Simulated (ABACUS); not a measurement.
# TlCl under changes of volume

One of the cells (33.372 Å³/atom); the others are scaled copies at fixed shape and fractional positions:

```
Tl Cl
1.0
     0.00000    3.21955    3.21955
     3.21955    0.00000    3.21955
     3.21955    3.21955    0.00000
Tl Cl
1 1
Direct
  0.00000 0.00000 0.00000
  0.50000 0.50000 0.50000
```

The cell comes from a database or a generator and needn't be the stable form of this composition.

```yaml
Program: ABACUS 3.10.1
Functional: PBE
Potentials_or_basis: PseudoDojo NC SR 0.4.1 PBE standard
Cutoff: 1361 eV
Density_cutoff: 5442 eV
Basis: DZP LCAO (the cutoffs set its grid)
k_mesh: 7 × 7 × 7
Occupations: fermi-dirac, width 0.05 eV
Spin: no spin polarisation
```

```csv
volume (Å³/atom),energy over the lowest point (meV/atom),pressure (GPa),gap on the mesh (eV)
31.370,34.99,3.1,2.64
32.037,23.48,2.4,2.70
32.705,14.59,1.8,2.75
33.372,?,?,?
34.040,3.56,0.8,2.85
34.707,0.97,0.4,2.89
35.375,0.00,0.0,2.93
```

Q: What does the run at 33.372 Å³/atom give?

A: Energy over the lowest point 8.00 meV/atom; pressure 1.3 GPa; gap on the mesh 2.80 eV.

Worked out: A Birch-Murnaghan fit of order 3 (a polynomial in V^(-2/3)) to the other rows has its minimum at 35.46 Å³/atom, just outside them, with B0 = V·E''(V) = 18.5 GPa and B' = 5.1. It gives 8.04 meV/atom at 33.372 Å³/atom, against the run's 8.00, and -dE/dV = 1.3 GPa, against 1.3. A straight line through the other rows of the gap, of slope 2.41 eV per unit of ln V (its deformation potential), gives 2.80 eV, against the run's 2.80.

Energies are extrapolated to zero smearing.

Caveats: the atomic orbitals were generated for these runs and aren't a published set; spin-orbit coupling is left out, which as a rule narrows the gap of such compounds by several tenths of an eV; an odd mesh through Γ misses points on the zone boundary, where band edges often lie; the basis of atomic orbitals isn't converged, which shifts pressures, moduli and gaps.

Cost: 7 timed runs behind this (PBE equation of state; inputs of 2 atoms) needed 3.5 to 3.9 s of wall time each (median 3.7 s), on 4 MPI ranks of AMD EPYC 7B13 (Zen 3). Launch command: `OMP_NUM_THREADS=1 mpirun -np 4 abacus > log`. The hosts were shared with other jobs, which can slow a run.
